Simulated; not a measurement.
# MgTe (P6_3/mmc): equation of state

Aim: energy against volume of MgTe in PBE, for its equilibrium volume and stiffness.

All numbers are computed with an electronic-structure code; they aren't measurements. Logs are shortened: lines on timing, memory, paths and dates and some standing lists are left out, and cuts for length are marked.

## (1) Starting point

It takes space group P6_3/mmc (No. 194, hexagonal). The conventional cell has a = 4.214 Å, b = 4.214 Å, c = 6.862 Å, α = 90.00°, β = 90.00°, γ = 120.00°. Te (site symmetry -6m2) is surrounded by 6 Mg at 2.98 Å. Mg (site symmetry -3m) is surrounded by 6 Te at 2.98 Å.

The cell comes from a database or a generator and needn't be the stable form of this composition.

## (2) Single point, PBE, 24.80 Å³/atom (volume scaled by 0.94)

Input file input.yaml:

```yaml
crystal:
  lattice:
    - [4.1282640761, 0.0, 0.0]
    - [-2.0641320381, 3.5751815635, 0.0]
    - [0.0, 0.0, 6.7220293761]
  atoms:
    - { symbol: Te, position: [0.6666666667, 0.3333333333, 0.75] }
    - { symbol: Te, position: [0.3333333333, 0.6666666667, 0.25] }
    - { symbol: Mg, position: [0.0, 0.0, 0.0] }
    - { symbol: Mg, position: [0.0, 0.0, 0.5] }
hamiltonian:
  xc: pbe
  pseudopotentials: { kind: paw }
kpoints:
  mp_grid: { grid: [7, 7, 4] }
scf:
  occupations: { method: fermi_dirac, width: 0.05 }
output:
  forces: true
  stress: true
  eigenvalues: true
```

Potentials or basis: built-in PAW.

The run is started by

```bash
$ dft run input.yaml --threads 2 --pin off --max-ram 5120MiB --backend cpu --events-out ev --progress --plain --runs-dir out
```

The program printed:

```text
Warning: RAYON_NUM_THREADS=2 ignored (pool sized by the plan → 2); use --threads N
Engine: dft, x86_64-unknown-linux-gnu
Pseudopotentials: kind: paw
Pseudopotential: Te, paw, valence charge 16, recommended cutoff 420 eV (normal), Te.paw
Pseudopotential: Mg, paw, valence charge 10, recommended cutoff 420 eV (normal), Mg.paw
Functional definition: PBE
  parameter kappa = 0.804
  parameter beta = 0.06672455060314922
  exchange = pbe_x(kappa = kappa, mu = beta*pi^2/3)
  correlation = pbe_c(beta = beta)
Crystal: 4 atoms, lattice volume = 99.212 Å³
Basis set: ecut = 420 eV, 1943 PW (Γ), exchange–correlation on 60×60×90 points (8 copies of the dense FFT grid, shifted against one another)
Bands: 32, of which v1, the nominal top of the filled ones, is band 26 counted from 1 (25 counted from 0)
Symmetry: 24 space group operations
Space group: P63/mmc (ITA 194), of the structure as read, at distance tolerance 4.6e-5 Å
k-points: 24 of 196
Non-local potential: Te, projectors of the file, l = 0: 2, l = 1: 2, l = 2: 2, l = 3: 2
Non-local potential: Mg, projectors of the file, l = 0: 3, l = 1: 2, l = 2: 1
PAW form: soft (Blöchl's): semilocal exchange-correlation on the pseudo side does not see the compensation charge
PAW one-centre angular grid: Te, 590 points (default); XC on 64 Gauss nodes
PAW one-centre angular grid: Mg, 110 points (default); XC on 64 Gauss nodes
Initial density: superposition of atomic densities (neutral atoms: chi_scale 0, normalization atom), corrected by the library's trained network
Initial wavefunctions: pseudopotential atomic-orbital guess
Functional: x = pbe(κ = 0.804, μ = 0.2195149727645171), c = pbe(β = 0.06672455060314922)
SCF iter   1: F=—  HF=-17810.770498 eV  |F-HF|=—  |Δ(HF+E_count)|=         —  Δρ=1.11e-3  dr2=1.17e-3  ethr=1.77e-3  ⟨swp⟩=7.5  Hψ=3525  notcnv=0  defer=1
preconditioner: auto → Resta (q_TF=auto, 2.450 Å⁻¹)  ε∞=3.7  [insulator: Δε(μ)=1.055 eV  Ē_g=9.055 eV  σ=0.050 eV  W_gap=1.00  n_scr=22 (ndim 8)  ℏωp=14.9 eV  f_vac=0.000  D(μ)=0.00/eV (n_scr^D=0)  ε∞_Penn≈3.7]
SCF iter   2: F=—  HF=-17810.767807 eV  |F-HF|=—  |Δ(HF+E_count)|=   2.69e-3  Δρ=7.12e-4  dr2=7.13e-4  ethr=2.25e-6  ⟨swp⟩=2.8  Hψ=1699  notcnv=0  defer=3
SCF iter   3: F=—  HF=-17810.767814 eV  |F-HF|=—  |Δ(HF+E_count)|=   7.12e-6  Δρ=2.80e-4  dr2=8.65e-5  ethr=1.37e-6  ⟨swp⟩=2.0  Hψ=929  notcnv=0
automatic band count: iteration 3 solves 31 bands in place of 32: the levels show a gap, and the empty bands left out lie too high to hold charge; the band table lists the bands solved (type scf.n_extra_bands for more)
SCF iter   4: F=—  HF=-17810.767863 eV  |F-HF|=—  |Δ(HF+E_count)|=   4.86e-5  Δρ=8.58e-5  dr2=7.38e-6  ethr=1.66e-7  ⟨swp⟩=2.0  Hψ=930  notcnv=0
SCF iter   5: F=—  HF=-17810.767858 eV  |F-HF|=—  |Δ(HF+E_count)|=   4.64e-6  Δρ=3.25e-5  dr2=1.35e-6  ethr=1.42e-8  ⟨swp⟩=2.0  Hψ=1291  notcnv=0
SCF iter   6: F=-17810.767857 eV  HF=-17810.767857 eV  |F-HF|=1.99e-8  |Δ(HF+E_count)|=   9.24e-7  Δρ=4.67e-6  dr2=1.84e-8  ethr=1.92e-10  ⟨swp⟩=6.6  Hψ=3751  notcnv=0
SCF 1 converged in 6 iterations: F = -17810.767857 eV  dr2 = 1.84e-8
SCF converged after 6 iterations
Free energy (F): -17810.767857 eV
Harris-Foulkes:  -17810.767857 eV  (|F-HF|=1.99e-8)
Internal energy: -17810.767856 eV  (E = F + TS)
E sigma→0 (E₀):  -17810.767856 eV
Entropy (-TS):   -0.000001 eV (-0.000 meV/atom)
Fermi energy:    9.003586 eV
--- Per-component energies (eV) ---
  E_band       = -1165.483289
  E_kinetic    = 517.044030
  E_local      = -5457.352178  (includes V_loc(G=0)·N_el)
  E_nonlocal   = -428.730776
  E_hartree    = 2654.844943
  E_xc         = -308.980087
  E_vxc        = -286.487644  (∫ρ·V_xc dr)
  E_paw        = -9911.496522  (= ΣΔE_a)
  E_vpaw       = -819.638235  (= ΣTr[D̂ρ^β])
  E_aug_tail   = -0.000366  (compensation charges beyond the density's cutoff)
  E_ewald      = -4876.096900
  E_smearing   = -0.000001  (= −TS)
  E_closure    = 0.000000  (closes the sum)
  Σ components = -17810.767857   (vs F -17810.767857, Δ=0.00e0)
--- Forces (eV/Å), atoms counted from 1 ---
  atom   1  Te     0.00000000     0.00000000     0.00000000
  atom   2  Te    -0.00000000    -0.00000000     0.00000000
  atom   3  Mg     0.00000000     0.00000000     0.00000000
  atom   4  Mg     0.00000000    -0.00000000     0.00000000
  max |Σ_I F_I| component: 2.89e-19 eV/Å
--- Stress (GPa, compression-positive) ---
        3.951572       0.000000       0.000000
        0.000000       3.951572       0.000000
        0.000000       0.000000       3.972070
  P = ⅓ Tr σ = 3.9584 GPa (39.584 kbar)
--- Band table (eV; the first three rows and the last of 24) ---
  k-point 0: bands = ["-67.5306", "-67.5302", "-34.2870", "-34.2853", "-34.2853", "-34.2845", "-34.2845", "-34.2777", "-27.3957", "-27.3957", "-27.3931", "-27.3931", "-27.3896", "-27.3896", "-27.3894", "-27.3894", "-27.3868", "-27.3858", "-3.3350", "-2.0557", "3.2883", "7.8479", "7.8479", "8.3322", "8.3322", "8.4974", "10.7461", "11.5412", "13.5610", "13.8961", "13.8961"]
  k-point 1: bands = ["-67.5305", "-67.5302", "-34.2857", "-34.2852", "-34.2852", "-34.2846", "-34.2846", "-34.2791", "-27.3953", "-27.3953", "-27.3935", "-27.3935", "-27.3895", "-27.3895", "-27.3894", "-27.3894", "-27.3866", "-27.3859", "-3.1927", "-2.3097", "3.8799", "7.2249", "7.9221", "7.9221", "8.2670", "8.2670", "11.3424", "11.5957", "13.5920", "13.5920", "14.0085"]
  k-point 2: bands = ["-67.5304", "-67.5304", "-34.2849", "-34.2849", "-34.2849", "-34.2849", "-34.2824", "-34.2824", "-27.3945", "-27.3945", "-27.3945", "-27.3945", "-27.3894", "-27.3894", "-27.3894", "-27.3894", "-27.3863", "-27.3863", "-2.8020", "-2.8020", "5.3544", "5.3544", "8.0988", "8.0988", "8.0988", "8.0988", "11.6366", "11.6366", "13.5141", "13.5141", "13.5141"]
  k-point 23: bands = ["-67.5304", "-67.5304", "-34.2857", "-34.2857", "-34.2854", "-34.2854", "-34.2823", "-34.2823", "-27.3953", "-27.3953", "-27.3950", "-27.3950", "-27.3884", "-27.3884", "-27.3875", "-27.3875", "-27.3845", "-27.3845", "-1.7848", "-1.7848", "4.1340", "4.1340", "4.9881", "4.9881", "7.6288", "7.6288", "11.6519", "11.6519", "12.5186", "12.5186", "14.6663"]
```

It took 1.5 s on 2 threads of AMD EPYC 7B13 (Zen 3), shared host; peak memory 0.44 GiB.

What came out:

```yaml
Free_energy: -17810.7679 eV
Pressure: 4.0 GPa
Band_gap_on_the_k_mesh: 1.07 eV, indirect (least direct gap 2.25 eV)
```

Caveat: odd divisions of the mesh miss points on the zone boundary, where band edges often lie, so the gap on the mesh can be too wide; spin-orbit coupling is left out, which moves the levels of the heavy elements.

## (3) Single point, PBE, 25.33 Å³/atom (volume scaled by 0.96)

Edit input.yaml of step 2 so:

```diff
@@ -2,5 +2,5 @@
   lattice:
-    - [4.1282640761, 0.0, 0.0]
-    - [-2.0641320381, 3.5751815635, 0.0]
-    - [0.0, 0.0, 6.7220293761]
+    - [4.1573373163, 0.0, 0.0]
+    - [-2.0786686581, 3.600359728, 0.0]
+    - [0.0, 0.0, 6.7693691709]
   atoms:
```

Potentials or basis: built-in PAW.

The run is started by

```bash
$ dft run input.yaml --threads 2 --pin off --max-ram 5120MiB --backend cpu --events-out ev --progress --plain --runs-dir out
```

The program printed:

```text
Warning: RAYON_NUM_THREADS=2 ignored (pool sized by the plan → 2); use --threads N
Engine: dft, x86_64-unknown-linux-gnu
Pseudopotentials: kind: paw
Pseudopotential: Te, paw, valence charge 16, recommended cutoff 420 eV (normal), Te.paw
[... 55 lines left out ...]
  atom   3  Mg    -0.00000000     0.00000000    -0.00000000
  atom   4  Mg    -0.00000000     0.00000000     0.00000000
  max |Σ_I F_I| component: 8.67e-19 eV/Å
--- Stress (GPa, compression-positive) ---
        2.706372      -0.000000      -0.000000
       -0.000000       2.706372       0.000000
       -0.000000       0.000000       2.686361
  P = ⅓ Tr σ = 2.6997 GPa (26.997 kbar)
--- Band table (eV; the first three rows and the last of 24) ---
  k-point 0: bands = ["-67.8383", "-67.8379", "-34.5940", "-34.5929", "-34.5929", "-34.5921", "-34.5921", "-34.5855", "-27.6485", "-27.6485", "-27.6463", "-27.6463", "-27.6429", "-27.6429", "-27.6428", "-27.6428", "-27.6402", "-27.6393", "-3.4943", "-2.2690", "3.1236", "7.5863", "7.5863", "8.0489", "8.0489", "8.2083", "10.3234", "11.2296", "13.3005", "13.5917", "13.5917"]
  k-point 1: bands = ["-67.8382", "-67.8379", "-34.5928", "-34.5928", "-34.5928", "-34.5923", "-34.5923", "-34.5868", "-27.6482", "-27.6482", "-27.6466", "-27.6466", "-27.6429", "-27.6429", "-27.6428", "-27.6428", "-27.6400", "-27.6394", "-3.3568", "-2.5097", "3.6949", "6.9530", "7.6574", "7.6574", "7.9867", "7.9867", "10.9532", "11.2768", "13.3009", "13.3009", "13.7173"]
  k-point 2: bands = ["-67.8381", "-67.8381", "-34.5925", "-34.5925", "-34.5925", "-34.5925", "-34.5898", "-34.5898", "-27.6474", "-27.6474", "-27.6474", "-27.6474", "-27.6428", "-27.6428", "-27.6428", "-27.6428", "-27.6397", "-27.6397", "-2.9805", "-2.9805", "5.1271", "5.1271", "7.8263", "7.8263", "7.8263", "7.8263", "11.2928", "11.2928", "13.2280", "13.2280", "13.2280"]
  k-point 23: bands = ["-67.8380", "-67.8380", "-34.5932", "-34.5932", "-34.5930", "-34.5930", "-34.5897", "-34.5897", "-27.6482", "-27.6482", "-27.6479", "-27.6479", "-27.6418", "-27.6418", "-27.6410", "-27.6410", "-27.6381", "-27.6381", "-2.0108", "-2.0108", "3.9516", "3.9516", "4.7980", "4.7980", "7.3735", "7.3735", "11.3478", "11.3478", "12.2090", "12.2090", "14.3288"]
```

Run time: 1.5 s. Hardware: 2 threads of AMD EPYC 7B13 (Zen 3), shared host; peak memory 0.45 GiB.

What came out:

```
Free energy            : -17810.8116 eV
Pressure               : 2.7 GPa
Band gap on the k mesh : 1.07 eV, indirect (least direct gap 2.12 eV)
```

Caveat: odd divisions of the mesh miss points on the zone boundary, where band edges often lie, so the gap on the mesh can be too wide; spin-orbit coupling is left out, which moves the levels of the heavy elements.

## (4) Single point, PBE, 25.86 Å³/atom (volume scaled by 0.98)

Edit input.yaml of step 3 so:

```diff
@@ -2,5 +2,5 @@
   lattice:
-    - [4.1573373163, 0.0, 0.0]
-    - [-2.0786686581, 3.600359728, 0.0]
-    - [0.0, 0.0, 6.7693691709]
+    - [4.1860095141, 0.0, 0.0]
+    - [-2.0930047571, 3.6251905797, 0.0]
+    - [0.0, 0.0, 6.8160559508]
   atoms:
```

The run is started by

```bash
$ dft run input.yaml --threads 2 --pin off --max-ram 5120MiB --backend cpu --events-out ev --progress --plain --runs-dir out
```

Wall time 1.6 s (2 threads of AMD EPYC 7B13 (Zen 3), shared host); peak memory 0.42 GiB.

Results (log left out):

| Property | Result |
| --- | --- |
| Free energy | -17810.8395 eV |
| Pressure | 1.6 GPa |
| Band gap on the k mesh | 1.07 eV, indirect (least direct gap 1.99 eV) |

Caveat: odd divisions of the mesh miss points on the zone boundary, where band edges often lie, so the gap on the mesh can be too wide; spin-orbit coupling is left out, which moves the levels of the heavy elements.

## (5) Single point, PBE, 26.39 Å³/atom

Edit input.yaml of step 4 so:

```diff
@@ -2,5 +2,5 @@
   lattice:
-    - [4.1860095141, 0.0, 0.0]
-    - [-2.0930047571, 3.6251905797, 0.0]
-    - [0.0, 0.0, 6.8160559508]
+    - [4.2142942202, 0.0, 0.0]
+    - [-2.1071471101, 3.6496858537, 0.0]
+    - [0.0, 0.0, 6.86211178]
   atoms:
```

The run is started by

```bash
$ dft run input.yaml --threads 2 --pin off --max-ram 5120MiB --backend cpu --events-out ev --progress --plain --runs-dir out
```

It took 1.6 s on 2 threads of AMD EPYC 7B13 (Zen 3), shared host; peak memory 0.44 GiB.

The run converged. Its results:

- Free energy: -17810.8533 eV
- Pressure: 0.5 GPa
- Band gap on the k mesh: 1.07 eV, indirect (least direct gap 1.87 eV)

Caveat: odd divisions of the mesh miss points on the zone boundary, where band edges often lie, so the gap on the mesh can be too wide; spin-orbit coupling is left out, which moves the levels of the heavy elements.

## (6) Single point, PBE, 26.91 Å³/atom (volume scaled by 1.02)

Edit input.yaml of step 5 so:

```diff
@@ -2,5 +2,5 @@
   lattice:
-    - [4.2142942202, 0.0, 0.0]
-    - [-2.1071471101, 3.6496858537, 0.0]
-    - [0.0, 0.0, 6.86211178]
+    - [4.2422042668, 0.0, 0.0]
+    - [-2.1211021334, 3.6738566631, 0.0]
+    - [0.0, 0.0, 6.9075575533]
   atoms:
@@ -21 +21,5 @@
   eigenvalues: true
+  write_density: true
+  write_potential: true
+  elf: true
+  volumetric_format: npy
```

Potentials or basis: built-in PAW.

The run is started by

```bash
$ dft run input.yaml --threads 2 --pin off --max-ram 5120MiB --backend cpu --events-out ev --progress --plain --runs-dir out
```

It took 2.3 s on 2 threads of AMD EPYC 7B13 (Zen 3), shared host; peak memory 0.45 GiB.

It converged, with:

```yaml
Free_energy: -17810.8543 eV
Pressure: -0.4 GPa
Band_gap_on_the_k_mesh: 1.06 eV, indirect (least direct gap 1.75 eV)
```

Caveat: odd divisions of the mesh miss points on the zone boundary, where band edges often lie, so the gap on the mesh can be too wide; spin-orbit coupling is left out, which moves the levels of the heavy elements.

## (7) Single point, PBE, 27.44 Å³/atom (volume scaled by 1.04)

Edit input.yaml of step 6 so:

```diff
@@ -2,5 +2,5 @@
   lattice:
-    - [4.2422042668, 0.0, 0.0]
-    - [-2.1211021334, 3.6738566631, 0.0]
-    - [0.0, 0.0, 6.9075575533]
+    - [4.2697518197, 0.0, 0.0]
+    - [-2.1348759098, 3.6977135437, 0.0]
+    - [0.0, 0.0, 6.95241308]
   atoms:
```

The run is started by

```bash
$ dft run input.yaml --threads 2 --pin off --max-ram 5120MiB --backend cpu --events-out ev --progress --plain --runs-dir out
```

Wall time 2.3 s (2 threads of AMD EPYC 7B13 (Zen 3), shared host); peak memory 0.46 GiB.

The run converged. Its results:

```
Free energy            : -17810.8437 eV
Pressure               : -1.2 GPa
Band gap on the k mesh : 1.06 eV, indirect (least direct gap 1.64 eV)
```

Caveat: odd divisions of the mesh miss points on the zone boundary, where band edges often lie, so the gap on the mesh can be too wide; spin-orbit coupling is left out, which moves the levels of the heavy elements.

## (8) Single point, PBE, 27.97 Å³/atom (volume scaled by 1.06)

Edit input.yaml of step 7 so:

```diff
@@ -2,5 +2,5 @@
   lattice:
-    - [4.2697518197, 0.0, 0.0]
-    - [-2.1348759098, 3.6977135437, 0.0]
-    - [0.0, 0.0, 6.95241308]
+    - [4.2969484244, 0.0, 0.0]
+    - [-2.1484742122, 3.7212664942, 0.0]
+    - [0.0, 0.0, 6.9966971598]
   atoms:
@@ -21,5 +21 @@
   eigenvalues: true
-  write_density: true
-  write_potential: true
-  elf: true
-  volumetric_format: npy
```

The run is started by

```bash
$ dft run input.yaml --threads 2 --pin off --max-ram 5120MiB --backend cpu --events-out ev --progress --plain --runs-dir out
```

Wall time 1.8 s (2 threads of AMD EPYC 7B13 (Zen 3), shared host); peak memory 0.45 GiB.

The run converged. Its results:

| Property | Result |
| --- | --- |
| Free energy | -17810.8228 eV |
| Pressure | -2.0 GPa |
| Band gap on the k mesh | 1.05 eV, indirect (least direct gap 1.53 eV) |

Caveat: odd divisions of the mesh miss points on the zone boundary, where band edges often lie, so the gap on the mesh can be too wide; spin-orbit coupling is left out, which moves the levels of the heavy elements.

## (9) Equation of state, PBE

Potentials or basis: built-in PAW.

This step only gathers the single runs of the series.

What came out:

```yaml
Equilibrium_volume: 26.69 Å³/atom
Bulk_modulus_at_fixed_shape_and_positions: 46 GPa
Pressure_derivative_of_the_bulk_modulus: 4.2
```

Energy against volume, from the lowest point:
```csv
volume (Å³/atom),energy (meV/atom)
24.803,21.61
25.331,10.68
25.859,3.69
26.386,0.25
26.914,0.00
27.442,2.64
27.969,7.88
```

Caveat: the cell was scaled at fixed shape and fractional positions, which overstates the stiffness of a crystal with free parameters, most of all of layers and chains. The run has no spin-orbit coupling, so splittings on Te are missing.
